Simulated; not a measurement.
BH3 on a (100) slab of Al (Fm-3m (No. 225)), 4 planes, outer planes Al (top) and Al (bottom), 1 a cell of 31.7 Å², relaxed and still whole (its atoms last):

```
CELL_PARAMETERS angstrom
5.63242 0.00000 0.00000
0.00000 5.63242 0.00000
0.00000 0.00000 25.37749
ATOMIC_POSITIONS crystal
Al 0.25000 0.25000 0.31524
Al 0.25000 0.75000 0.31524
Al 0.75000 0.25000 0.31524
Al 0.75000 0.75000 0.31524
Al 0.50000 0.50000 0.39371
Al 0.50000 0.00000 0.39371
Al 0.00000 0.50000 0.39371
Al 0.00000 0.00000 0.39371
Al 0.74042 0.74021 0.46837
Al 0.75280 0.23476 0.47372
Al 0.23506 0.75287 0.47375
Al 0.25065 0.25051 0.46579
Al 0.08174 0.08103 0.55772
Al 0.95555 0.56890 0.55701
Al 0.57041 0.95509 0.55705
Al 0.45268 0.45198 0.55167
B 0.87630 0.87630 0.61743
H 0.92886 0.67952 0.63503
H 0.68067 0.92869 0.63556
H 0.01927 0.01731 0.63678
```

Method: DFT PBE+D3(BJ), scalar-relativistic, plane waves, PAW. Cutoff 420 eV; k points 4×4×1 on the computed 20-atom cell (Γ-centred); Gaussian smearing, width 0.10 eV; no spin polarisation. The cell repeats along c with a dipole correction in the vacuum.

It binds with 1.49 eV a molecule against the clean slab and the free molecule (no zero-point or thermal terms); its shortest contact is H–Al 2.07 Å. Take first-order desorption with no barrier to adsorption, no reaction on the face and an assumed prefactor of 10^13 s⁻¹.

Q: How long does a molecule stay at 473 K?

A: τ = ν⁻¹·exp(E/k_BT) with k_BT = 0.0408 eV: E/k_BT = 36.6, so τ ≈ 8×10^2 s. It outlasts a purge of seconds.

Q: Where does its peak lie in a desorption experiment heated at 2 K/s?

A: The peak obeys E/(k_B·T_p²) = (ν/β)·exp(−E/k_BT_p). Solving gives T_p ≈ 539 K (E/k_BT_p = 32.1). An error of 0.1 eV in E moves it by about 36 K, and larger molecules have larger prefactors, which lowers it.

Q: Is this physisorption or chemisorption?

A: The tightest contact, B–Al 2.23 Å, is 1.09 times the sum of covalent radii, and deformation and lateral interaction add up to +1.47 eV. This is chemisorption.

The molecule may also break up before it leaves, which wasn't tried.

Wall times, where recorded: PBE+D3(BJ) cell relaxation, 2.6 s on 2 threads; PBE+D3(BJ) single point (3 runs, 4 to 20 atoms), 4.5 to 18 s each on 2 threads; PBE+D3(BJ) relaxation (5 runs, 4 to 20 atoms), 14 s to 11 min each on 1 to 2 threads. They ran on Arm Neoverse V1 or Intel Xeon 6975P-C (Granite Rapids), where recorded. Launch command of the longest: `dft run input.yaml --threads 2 --pin off --max-ram 6144MiB --backend cpu --events-out ev --progress --plain --runs-dir out`. The times give a sense of scale, and aren't a controlled comparison. Some hosts were shared, and the program was a development build.
